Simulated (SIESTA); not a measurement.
The system is MgSi.

```
Si Mg
1.0
     5.33040   -1.48281    0.00000
     5.33040    1.48281    0.00000
    -1.65271    0.00000    4.48063
Si Mg
2 2
Direct
  0.34752 0.34752 0.15837
  0.65248 0.65248 0.84163
  0.10579 0.10579 0.31405
  0.89421 0.89421 0.68595
```

The cell comes from a database or a generator and needn't be the stable form of this composition.

* Program: SIESTA 5.4.2
* Task: single point
* Functional: PBEsol
* Potentials or basis: PseudoDojo 0.4 standard (PBEsol files)
* Basis: DZP (energy shift 0.003 Ry; two zetas on semicore shells)
* Grid cutoff: 800 Ry
* Energy shift: 0.003 Ry
* k mesh: 9 × 9 × 6
* Occupations: fermi-dirac, width 0.05 eV
* Spin: no spin polarisation

On this cell: pressure 0.8 GPa; largest force 0.173 eV/Å; band gap on the k mesh none (metal or under the smearing width).

The same run follows on a disturbed copy (atoms moved at random, drawn with an rms of 0.05 Å):

```xyz
4
Lattice="5.3304 -1.4828 0.0000 5.3304 1.4828 0.0000 -1.6527 0.0000 4.4806" Properties=species:S:1:pos:R:3 pbc="T T T"
Si    3.4646   -0.0087    0.7217
Si    5.5614   -0.0345    3.8293
Mg    0.5953    0.0209    1.4440
Mg    8.4717   -0.0179    3.0853
```

Question: What does the disturbed cell give?

Answer: The energy (extrapolated to zero smearing) moves by +2.0 meV/atom; pressure 0.9 GPa; largest force 0.277 eV/Å; band gap on the k mesh none (metal or under the smearing width).

Forces in eV/Å, atoms in the order of the input:
```
Si  -0.139 -0.004 -0.171
Si   0.261  0.076  0.049
Mg   0.092 -0.077  0.097
Mg  -0.217  0.005  0.024
```

Stress tensor (GPa, compression positive):
```
-1.43 -0.07 -0.80
-0.07  3.87  0.10
-0.80  0.10  0.35
```

Caveats: the basis of atomic orbitals isn't converged, which shifts pressures, moduli and gaps.

Time and hardware: of two timed runs behind this (PBEsol single point; inputs of 4 atoms), the shorter needed 2.5 min of wall time and the longer 2.7 min, on one thread of Intel Xeon 6975P-C (Granite Rapids). Launch command of the longer: `siesta MgSi.fdf > MgSi.out 2>&1`. The hosts were shared with other jobs, which can slow a run.
